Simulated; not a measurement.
Runs of the program on Te2W. The cell holds a slab with vacuum, 3 atoms: a = 3.561 Å, b = 3.561 Å, c = 17.382 Å, α = 90.00°, β = 90.00°, γ = 120.00°.

```csv
share of exact exchange,gap on the mesh (eV),largest force (eV/Å)
0.3,2.20,(b)
0.2,2.00,0.12
0.5,2.61,0.71
0.15,1.90,0.02
0.1,1.81,0.08
0.05,1.71,0.17
0.25,2.10,0.22
0.4,2.40,(a)
```

Alike in all rows: task single point; level HSE06 form with a typed share of exact exchange; potentials or basis built-in PAW; no spin polarisation; cell as given; k mesh 5 × 5 × 1; cutoff (eV) 420; smearing fermi-dirac 0.05 eV.

**Question.** Estimate the missing entries.

**Answer.** (a) 0.52; (b) 0.32.

Caveats: odd divisions of the mesh miss points on the zone boundary, where band edges often lie, so the gap on the mesh can be too wide; spin-orbit coupling is left out, which moves the levels of the heavy elements; the PAW data sets come from PBE, with cores solved anew for the run's functional, which leaves a small shift of forces and pressure.

A k mesh can miss the band edges, and the runs leave out spin-orbit coupling on Te, W.

Cost: 8 timed runs behind this (inputs of 3 atoms) took 42 to 63 s of wall time each (median 46 s), on 2 threads of Intel Xeon Platinum 8375C (Ice Lake). The hosts were shared, so the times are rough. The program was a development build.
